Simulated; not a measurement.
**Ca2Sn with a Ca vacancy: a ladder of calculations**

Cell of run 1: a supercell of Ca2Sn (space group Pnma) built from a computed structure from the Materials Project (it need not be an observed phase), with all atoms left at the host's positions.

Space group Cm (No. 8); a = 15.8880, b = 10.1336, c = 12.4300 Å, β = 129.72°.

```csv
site,Wyckoff,site symmetry,x,y,z
Ca1,2a,m,0.7384,0.0000,0.5704
Ca2,2a,m,0.2384,0.0000,0.5704
Ca3,4b,1,0.5116,0.2500,0.4296
Ca5,2a,m,0.1681,0.0000,0.9296
Ca6,2a,m,0.6681,0.0000,0.9296
Ca7,4b,1,0.0819,0.2500,0.0704
Ca9,2a,m,0.4778,0.5000,0.1829
Ca10,4b,1,0.2722,0.7500,0.8171
Ca12,2a,m,0.7949,0.0000,0.3171
Ca13,2a,m,0.7949,0.5000,0.3171
Ca14,4b,1,0.9551,0.7500,0.6829
Sn16,2a,m,0.0549,0.0000,0.6093
Sn17,2a,m,0.0549,0.5000,0.6093
Sn18,4b,1,0.6951,0.7500,0.3907
Sn20,2a,m,0.9456,0.0000,0.8907
Sn21,2a,m,0.4456,0.0000,0.8907
Sn22,4b,1,0.3044,0.2500,0.1093
```

One atom of each set is listed; the run and its k-mesh use a cell of 23 atoms with edges of 10.82, 12.43, 9.42 Å.

Relaxed positions (PBE, cell held):

Ca1 (0.7473, 0.0000, 0.5681)
Ca2 (0.2336, 0.0000, 0.5680)
Ca3 (0.5127, 0.2350, 0.4165)
Ca5 (0.1841, 0.0000, 0.9390)
Ca6 (0.6586, 0.0000, 0.9287)
Ca7 (0.0710, 0.2653, 0.0789)
Ca9 (0.4704, 0.5000, 0.1799)
Ca10 (0.2680, 0.7417, 0.8090)
Ca12 (0.7976, 0.0000, 0.3144)
Ca13 (0.7897, 0.5000, 0.3107)
Ca14 (0.9623, 0.7459, 0.6910)
Sn16 (0.0502, 0.0000, 0.6035)
Sn17 (0.0658, 0.5000, 0.6161)
Sn18 (0.7095, 0.7443, 0.4026)
Sn20 (0.9547, 0.0000, 0.9000)
Sn21 (0.4346, 0.0000, 0.8777)
Sn22 (0.2942, 0.2585, 0.1076)

All runs are DFT with the program (plane waves and PAW, scalar-relativistic unless spin–orbit coupling is named, Γ-centred meshes, Fermi–Dirac smearing where given) in this cell, at cell charge -2.

Run 1: PBE, atoms at the host's positions; 420 eV, 3×3×3 k-points, smearing 0.01 eV.
Run 2: PBE, atoms relaxed; 420 eV, 3×3×3 k-points, smearing 0.01 eV.
Run 3: r2SCAN, at the relaxed atoms; 500 eV, 3×3×3 k-points, smearing 0.01 eV.

```
run  Sn16 V_zz (η)  Sn17 V_zz (η)  Sn18 V_zz (η)  Sn21 V_zz (η)  Sn22 V_zz (η)
  1    2.08 (0.45)   -6.60 (0.30)   -6.32 (0.32)    4.51 (0.93)   -3.75 (0.53)
  2   -2.45 (0.69)   -4.92 (0.81)   -7.14 (0.21)   -4.93 (0.97)   -6.51 (0.56)
  3              ?              ?              ?              ?              ?
```

V_zz in 10²¹ V/m²; 5 of the 17 sets of like atoms are followed.

Problem. Estimate the row of run 3.

Solution. Sn16: -2.78 (0.59); Sn17: -4.64 (0.73); Sn18: -6.93 (0.22); Sn21: -4.66 (0.81); Sn22: -6.26 (0.54). It lies nearest to run 2, from whose tensors on these sites it differs by 0.65 at most (largest principal value of the difference, on Sn21). Taken one at a time, the positions of the atoms (as given or relaxed) move the tensors on these sites by up to 3.96 (largest principal value of the change, on Sn16), the functional (r2SCAN with its higher cutoff) by 0.65 (Sn21). On some sites the largest principal value moves to another axis from run to run, and the sign of V_zz can flip with it. On Sn16 V_xx and V_yy change places between runs (or their axes turn by over 50°), so η hides a larger change.

The defect repeats with the cell of 23 atoms, so it feels its images: sites between two images don't show the values beside a lone defect, and zeros or small values of η there can come from the images' arrangement. Sn carries a gradient in the pure host already, so the values there aren't the defect's effect alone. A uniform background compensates the cell's charge. Without spin–orbit coupling (the program notes it for Sn) the gradients can shift by some per cent, and by up to a factor of two, as the program warns. With these PAW files V_zz is typically within 2 to 3 % of all-electron values, but misses above 10 % occur on Sn. In run 1 the atoms aren't at the calculated equilibrium (largest force 0.42 eV/Å).

Cost: 3 timed runs behind this (inputs of 23 atoms) took 81 s to 3.2 min of wall time each, on 4 threads of Arm Neoverse V1. Launch command: `dft run input.yaml --threads 4 --pin off --max-ram 8192MiB --backend cpu --events-out ev --progress --plain --runs-dir out`. The machines were shared with other jobs. The program was a development build.
